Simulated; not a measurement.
# GaBH₆: field gradients at two levels of theory

Cell: a Materials Project structure (computed, not necessarily an observed phase).

Space group C2/c (No. 15); a = 13.7727, b = 9.1398, c = 10.1985 Å, β = 126.61°.

```csv
site,Wyckoff,site symmetry,x,y,z
Ga1,4e,2,0.5000,0.1783,0.2500
Ga3,8f,1,0.1898,0.8903,0.7897
B7,4e,2,0.5000,0.3369,0.7500
B9,8f,1,0.3477,0.0635,0.9879
H13,8f,1,0.0840,0.9231,0.8438
H17,8f,1,0.5115,0.2631,0.6618
H21,8f,1,0.4241,0.0116,0.1269
H25,8f,1,0.1403,0.0204,0.1351
H29,8f,1,0.2564,0.2526,0.3706
H33,8f,1,0.5805,0.7624,0.7051
H37,8f,1,0.3404,0.8047,0.4780
H41,8f,1,0.3716,0.9884,0.4017
H45,8f,1,0.2518,0.9774,0.4633
```

One atom of each set is listed; the run and its k-mesh use a cell of 48 atoms with edges of 8.26, 8.26, 10.20 Å.

First run. Computed with an electronic-structure code: DFT, PBE, plane waves and PAW, scalar-relativistic, 420 eV cutoff, Γ-centred 4×4×4 k-points, Fermi–Dirac smearing 0.02 eV.

| site | V_zz (10²¹ V/m²) | η |
| --- | --- | --- |
| Ga1 | -28.2 | 0.22 |
| Ga3 | -29.4 | 0.20 |
| B7 | 1.16 | 0.73 |
| B9 | 1.17 | 0.73 |
| H13 | 1.58 | 0.35 |
| H17 | 1.85 | 0.11 |
| H21 | 1.56 | 0.37 |
| H25 | 1.20 | 0.01 |
| H29 | 1.22 | 0.01 |
| H33 | 1.18 | 0.01 |
| H37 | 1.87 | 0.11 |
| H41 | 1.89 | 0.10 |
| H45 | 1.60 | 0.34 |

Second run. The same atoms and settings, except that the functional is r2SCAN and the cutoff is 500 eV.

**Question.** Given the first result, estimate the second.

**Answer.** 

| site | V_zz | η | change of V_zz |
| --- | --- | --- | --- |
| Ga1 | -28.8 | 0.23 | -0.64 |
| Ga3 | -30.1 | 0.21 | -0.72 |
| B7 | 1.15 | 0.77 | -0.01 |
| B9 | 1.16 | 0.76 | -0.01 |
| H13 | 1.60 | 0.35 | +0.02 |
| H17 | 1.84 | 0.11 | -0.01 |
| H21 | 1.58 | 0.37 | +0.02 |
| H25 | 1.19 | 0.01 | -0.01 |
| H29 | 1.21 | 0.01 | -0.01 |
| H33 | 1.17 | 0.01 | -0.01 |
| H37 | 1.86 | 0.11 | -0.01 |
| H41 | 1.88 | 0.11 | -0.01 |
| H45 | 1.61 | 0.33 | +0.01 |

The largest change of V_zz is on Ga3, from -29.4 to -30.1. In per cent, |V_zz| changes by +2 on Ga, -1 on B, -1 to +1 on H (all sites that start above 0.5).

The lattice is static: at room temperature BH₄ may turn and average the couplings of its hydrogen.

Cost: of two timed runs behind this (inputs of 48 atoms), the shorter took 2 min of wall time and the longer 4 min, on one thread of Arm Neoverse V2. Launch command: `dft run input.yaml --threads 1 --pin off --max-ram 2560MiB --backend cpu --events-out ev --progress --plain --runs-dir out`. The hosts were shared, so the times are rough. The program was a development build.
